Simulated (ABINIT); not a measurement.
YCu:

```
Y Cu
1.0
     3.45812    0.00000    0.00000
     0.00000    3.45812    0.00000
     0.00000    0.00000    3.45812
Y Cu
1 1
Direct
  0.00000 0.00000 0.00000
  0.50000 0.50000 0.50000
```

The cell comes from a database or a generator and needn't be the stable form of this composition.

* Program: ABINIT 10.8.3 (patched build)
* Task: single point
* Functional: PBE
* Potentials or basis: JTH PAW PBE v2.0
* Cutoff: 707 eV
* k mesh: 8 × 8 × 8
* Occupations: fermi-dirac, width 0.05 eV
* Spin: no spin polarisation

On this cell: pressure 1.3 GPa; largest force zero by symmetry; band gap on the k mesh none (metal or under the smearing width).

The same run follows on a disturbed copy (atoms moved at random, drawn with an rms of 0.05 Å):

```
Y Cu
1.0
     3.45812    0.00000    0.00000
     0.00000    3.45812    0.00000
     0.00000    0.00000    3.45812
Y Cu
1 1
Cartesian
  0.0282 -0.0278 0.0517
  1.7444 1.7629 1.6966
```

Question: What does the disturbed cell give?

Answer: The energy (extrapolated to zero smearing) moves by +7.8 meV/atom; pressure 1.5 GPa; largest force 0.303 eV/Å; band gap on the k mesh none (metal or under the smearing width).

Forces in eV/Å, atoms in the order of the input:
```
Y   -0.045  0.178 -0.241
Cu   0.045 -0.178  0.241
```

Stress tensor (GPa, compression positive):
```
 1.53 -0.03  0.05
-0.03  1.53 -0.20
 0.05 -0.20  1.52
```

Cost: of two timed runs behind this (PBE single point; inputs of 2 atoms), the shorter needed 57 s of wall time and the longer 5.3 min, on one thread of Arm Neoverse V1. Launch command: `abinit run.abi > log 2>&1`. The hosts were shared with other jobs, which can slow a run.
